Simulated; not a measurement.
## Li2H2Pd under changes of volume

One of the cells (9.705 Å³/atom); the others are scaled copies at fixed shape and fractional positions:

```
CELL_PARAMETERS angstrom
-1.53943 1.53943 5.11877
1.53943 -1.53943 5.11877
1.53943 1.53943 -5.11877
ATOMIC_POSITIONS crystal
Pd 0.00000 0.00000 0.00000
Li 0.35483 0.35483 0.00000
Li 0.64517 0.64517 0.00000
H 0.16334 0.16334 0.00000
H 0.83666 0.83666 0.00000
```

The cell comes from a database or a generator and needn't be the stable form of this composition.

- Program: an electronic-structure code
- Functional: PBE
- Potentials or basis: built-in PAW
- Cutoff: 420 eV (not typed: the program's choice for these potentials)
- k mesh: 12 × 12 × 12
- Occupations: fermi-dirac, width 0.05 eV
- Spin: no spin polarisation

```csv
volume (Å³/atom),energy over the lowest point (meV/atom),pressure (GPa),largest force (eV/Å)
9.122,16.40,6.7,0.424
9.316,9.38,4.9,0.301
9.510,4.43,3.3,0.186
9.705,1.37,1.8,0.086
9.899,0.00,0.5,0.053
10.093,0.16,-0.7,0.111
10.287,?,?,?
```

**Question.** What does the run at 10.287 Å³/atom give?

**Answer.** Energy over the lowest point 1.71 meV/atom; pressure -1.8 GPa; largest force 0.197 eV/Å.

Worked out: A Birch-Murnaghan fit of order 3 (a polynomial in V^(-2/3)) to the other rows has its minimum at 9.97 Å³/atom with B0 = V·E''(V) = 62 GPa and B' = 4.4 at fixed shape and positions, which overstates the stiffness. It gives 1.69 meV/atom at 10.287 Å³/atom, against the run's 1.71, and -dE/dV = -1.8 GPa, against -1.8.

Energies are extrapolated to zero smearing.

Run times: 7 timed runs behind this (PBE single point; inputs of 5 atoms) needed 3.4 to 3.9 s of wall time each (median 3.5 s), on 2 threads of Arm Neoverse V1. Launch command: `dft run input.yaml --threads 2 --pin off --max-ram 5120MiB --backend cpu --events-out ev --progress --plain --runs-dir out`. The hosts were shared, so the times are rough. The program was a development build.
